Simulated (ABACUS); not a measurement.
Crystal: HBr.

```xyz
2
Lattice="0.0000 2.8200 3.0315 2.7775 0.0000 3.0315 2.7775 2.8200 0.0000" Properties=species:S:1:pos:R:3 pbc="T T T"
Br    2.7775    2.8200    3.0315
H     0.0000    0.0000    0.0000
```

* Program: ABACUS 3.10.1
* Task: single point
* Functional: PBE
* Potentials or basis: PseudoDojo NC SR 0.4.1 PBE standard
* Cutoff: 993 eV
* Density cutoff: 3973 eV
* Basis: plane waves
* k mesh: 8 × 8 × 8
* Occupations: fermi-dirac, width 0.05 eV
* Spin: no spin polarisation

On this cell: pressure -7.1 GPa; largest force under 0.003 eV/Å; band gap on the k mesh none (metal or under the smearing width).

The same run follows on a disturbed copy (atoms moved at random, drawn with an rms of 0.05 Å):

```
Br H
1.0
     0.00000    2.82000    3.03150
     2.77750    0.00000    3.03150
     2.77750    2.82000    0.00000
Br H
1 1
Direct
  0.49332 0.48962 0.51641
  0.00635 0.99580 0.00252
```

Question: What changes?

Answer: The energy (extrapolated to zero smearing) moves by -2.1 meV/atom; pressure -7.1 GPa; largest force 0.139 eV/Å; band gap on the k mesh none (metal or under the smearing width).

Forces in eV/Å, atoms in the order of the input:
```
Br   0.096  0.009 -0.100
H   -0.096 -0.009  0.100
```

Stress tensor (GPa, compression positive):
```
-9.26  0.00 -0.02
 0.00 -7.99  0.00
-0.02  0.00 -3.95
```

The energy falls, though the first cell shows no forces: that form is unstable against this distortion, unless noise or another electronic state is at work.

Of two timed runs behind this (PBE single point; inputs of 2 atoms), the shorter took 14 s of wall time and the longer 31 s, on 4 MPI ranks of Intel Xeon Platinum 8488C (Sapphire Rapids). Launch command: `OMP_NUM_THREADS=1 mpirun -np 4 abacus > log`. The hosts were shared, so the times are rough.
